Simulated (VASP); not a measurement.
# BP (P6_3mc) in VASP: a series of runs, part 2 of 2

VASP 6.6.1. The steps go on from the part before.

## Step 4: Single point, PBE

File INCAR:

```
PREC     = Accurate       # precision mode
ENCUT    = 520            # plane-wave cutoff, eV
EDIFF    = 1E-7           # SCF threshold, eV
ISMEAR   = 0              # smearing method
SIGMA    = 0.02           # smearing width, eV
LREAL    = False          # projectors in reciprocal space
LASPH    = True           # aspherical terms in the spheres
NELM     = 100            # most SCF steps
ALGO     = Normal         # electronic algorithm
ISIF     = 2              # what is computed and relaxed
LWAVE    = False          # write WAVECAR
LCHARG   = False          # write CHGCAR
GGA      = PE             # functional
NBANDS   = 16             # bands
```

File KPOINTS:

```
regular mesh
0
Gamma
  12 12 6
```

File POSCAR:

```
BP
1.0
    3.1997435210      0.0000000000      0.0000000000
   -1.5998717605      2.7710591747      0.0000000000
    0.0000000000      0.0000000000      5.3056159549
B P
2 2
Direct
    0.6666666667      0.3333333333      0.5003791149
    0.3333333333      0.6666666667      0.0003791149
    0.6666666667      0.3333333333      0.8746208851
    0.3333333333      0.6666666667      0.3746208851
```

Potentials or basis: VASP PAW PBE potentials, release 64 (B, P).

Command:

```bash
$ cat potpaw_PBE.64/B/POTCAR potpaw_PBE.64/P/POTCAR > POTCAR
$ mpirun -np 1 vasp_std > vasp.out
```

OUTCAR:

```text
PREC = Accurate
   ENCUT = 520
   EDIFF = 1E-7
   ISMEAR = 0
   LREAL = False
   LASPH = True
   NELM = 100
   ISIF = 2
   GGA = PE

 ion  position               nearest neighbor table
   1  0.667  0.333  0.500-   4 1.96   4 1.96   4 1.96   3 1.99
   2  0.333  0.667  0.000-   3 1.96   3 1.96   3 1.96   4 1.99
   3  0.667  0.333  0.875-   2 1.96   2 1.96   2 1.96   1 1.99
   4  0.333  0.667  0.375-   1 1.96   1 1.96   1 1.96   2 1.99

  LATTYP: Found a hexagonal cell.
[... 658 lines left out ...]
  FORCE on cell =-STRESS in cart. coord.  units (eV):
  Direction    XX          YY          ZZ          XY          YZ          ZX
  --------------------------------------------------------------------------------------
  -------------------------------------------------------------------------------------
  Total       -0.0666109     -0.0666109     -0.0703232     -0.0000000      0.0000000      0.0000000
  in kB       -2.2686061     -2.2686061     -2.3950375     -0.0000000      0.0000000      0.0000000
  external PRESSURE =      -2.3107499 kB  Pullay stress =       0.0000000 kB

 VOLUME and BASIS-vectors are now :
 -----------------------------------------------------------------------------
  energy-cutoff  :      520.00
  volume of cell :       47.04
      direct lattice vectors                 reciprocal lattice vectors
     3.199743521  0.000000000  0.000000000     0.312525049  0.180436421  0.000000000
    -1.599871760  2.771059175  0.000000000     0.000000000  0.360872842  0.000000000
     0.000000000  0.000000000  5.305615955     0.000000000  0.000000000  0.188479530

 POSITION                                       TOTAL-FORCE (eV/Angst)
 -----------------------------------------------------------------------------------
      1.59987      0.92369      2.65482        -0.000000      0.000000     -0.001176
     -0.00000      1.84737      0.00201         0.000000     -0.000000     -0.001176
      1.59987      0.92369      4.64040         0.000000     -0.000000      0.001176
     -0.00000      1.84737      1.98759        -0.000000      0.000000      0.001176
 -----------------------------------------------------------------------------------
    total drift:                               -0.000000      0.000000     -0.000035

  FREE ENERGIE OF THE ION-ELECTRON SYSTEM (eV)
  ---------------------------------------------------
  free  energy   TOTEN  =       -25.8184276145 eV

  energy  without entropy=      -25.8184276145  energy(sigma->0) =      -25.81842761
```

OSZICAR:

```text
N       E                     dE             d eps       ncg     rms          rms(c)
DAV:   1     0.326850736940E+02    0.32685E+02   -0.68202E+03  2432   0.879E+02
DAV:   2    -0.248854220350E+02   -0.57570E+02   -0.52389E+02  3392   0.156E+02
DAV:   3    -0.271887012228E+02   -0.23033E+01   -0.22860E+01  3368   0.288E+01
DAV:   4    -0.272062090044E+02   -0.17508E-01   -0.17505E-01  2928   0.295E+00
DAV:   5    -0.272064049968E+02   -0.19599E-03   -0.19599E-03  3408   0.309E-01    0.101E+01
DAV:   6    -0.260088195995E+02    0.11976E+01   -0.12306E+00  3336   0.690E+00    0.560E+00
DAV:   7    -0.258319901987E+02    0.17683E+00   -0.40826E-01  3456   0.364E+00    0.159E+00
DAV:   8    -0.258174226458E+02    0.14568E-01   -0.39632E-02  2976   0.125E+00    0.279E-01
DAV:   9    -0.258180723641E+02   -0.64972E-03   -0.25567E-03  3248   0.325E-01    0.979E-02
DAV:  10    -0.258183769000E+02   -0.30454E-03   -0.33573E-04  2944   0.110E-01    0.364E-02
DAV:  11    -0.258184248369E+02   -0.47937E-04   -0.46575E-05  3264   0.426E-02    0.328E-02
DAV:  12    -0.258184272070E+02   -0.23701E-05   -0.49458E-06  2984   0.132E-02    0.478E-03
DAV:  13    -0.258184276101E+02   -0.40307E-06   -0.99360E-07  3280   0.596E-03    0.593E-03
DAV:  14    -0.258184276145E+02   -0.44247E-08   -0.72606E-08  2208   0.197E-03
   1 F= -.25818428E+02 E0= -.25818428E+02  d E =-.288243E-24
```

stdout:

```text
POSCAR found type information on POSCAR B P
 POSCAR found :  2 types and       4 ions
 scaLAPACK will be used
 LDA part: xc-table for (Slater+PW92), standard interpolation
 POSCAR, INCAR and KPOINTS ok, starting setup
 FFT: planning ... GRIDC
 FFT: planning ... GRID_SOFT
 FFT: planning ... GRID
 WAVECAR not read
 entering main loop
```

Wall time 18 s (1 thread of Intel Xeon 6975P-C (Granite Rapids), shared host); peak memory 0.18 GiB.

What came out:

```yaml
Free_energy: -25.8184 eV
Pressure: -0.2 GPa
Band_gap_on_the_k_mesh: 1.07 eV, indirect (least direct gap 2.74 eV)
```

Levels at points of the mesh, in eV from the valence-band top:
| k point | band 6 | band 7 | band 8 | band 9 | band 10 | band 11 |
| --- | --- | --- | --- | --- | --- | --- |
| (0.00, 0.00, 0.00) | -0.43 | 0.00 | 0.00 | 2.74 | 2.74 | 3.16 |
| (0.50, 0.00, 0.00) | -4.32 | -4.19 | -2.06 | 1.19 | 3.77 | 4.47 |
| (0.00, 0.00, 0.50) | -1.28 | -1.28 | -1.28 | 3.65 | 3.65 | 4.14 |
| (0.50, 0.00, 0.50) | -3.42 | -3.31 | -3.31 | 2.17 | 2.17 | 2.71 |

## Step 5: Single point, PBE

This run uses another cell than the first one, of 11.06 Å³/atom, 0.940 times its volume.

File INCAR:

```
SYSTEM = BP
ALGO = Normal
EDIFF = 1E-6
ENCUT = 520
GGA = PE
ISIF = 2
ISMEAR = 0
LASPH = .TRUE.
LCHARG = .TRUE.
LELF = .TRUE.
LREAL = .FALSE.
LVHAR = .TRUE.
LWAVE = .FALSE.
NBANDS = 16
NELM = 100
PREC = Accurate
SIGMA = 0.02
```

File KPOINTS:

```
k-points
0
G
  12 12 6
  0 0 0
```

File POSCAR:

```
BP
1.0
    3.1335504603      0.0000000000      0.0000000000
   -1.5667752301      2.7137343027      0.0000000000
    0.0000000000      0.0000000000      5.2002068086
B P
2 2
Direct
    0.6666666667      0.3333333333      0.5005791852
    0.3333333333      0.6666666667      0.0005791852
    0.6666666667      0.3333333333      0.8744208148
    0.3333333333      0.6666666667      0.3744208148
```

Command:

```bash
$ cat potpaw_PBE.64/B/POTCAR potpaw_PBE.64/P/POTCAR > POTCAR
$ mpirun -np 1 vasp_std > vasp.out
```

Wall time 20 s (1 thread of Intel Xeon 6975P-C (Granite Rapids), shared host); peak memory 0.18 GiB.

It converged, with:

* Free energy: -25.7269 eV
* Pressure: 11.0 GPa
* Band gap on the k mesh: 0.77 eV, indirect (least direct gap 2.75 eV)

Levels at points of the mesh, in eV from the valence-band top:
```tsv
k point	band 6	band 7	band 8	band 9	band 10	band 11
(0.00, 0.00, 0.00)	-0.50	0.00	0.00	2.75	2.75	3.26
(0.50, 0.00, 0.00)	-4.57	-4.52	-2.16	1.09	3.71	4.46
(0.00, 0.00, 0.50)	-1.36	-1.36	-1.36	3.90	3.90	4.20
(0.50, 0.00, 0.50)	-3.63	-3.50	-3.50	2.18	2.18	2.66
```

A k mesh can miss the band edges.

## Step 6: Summary

| task | cell | cutoff (eV) | gap on the mesh (eV) | pressure (GPa) |
| --- | --- | --- | --- | --- |
| single point | P6_3mc, 11.76 Å³/atom | 520 | 1.07 | -0.2 |
| relaxation of cell and atoms | relaxed | 600 | 1.07 | 0.0 |
| single point | P6_3mc, 11.06 Å³/atom | 520 | 0.77 | 11.0 |

Alike in all rows: level PBE; potentials or basis VASP PAW PBE potentials, release 64 (B, P); no spin polarisation; k mesh 12 × 12 × 6; smearing gaussian 0.02 eV.

Absolute energies hang on the potentials; compare differences alone.
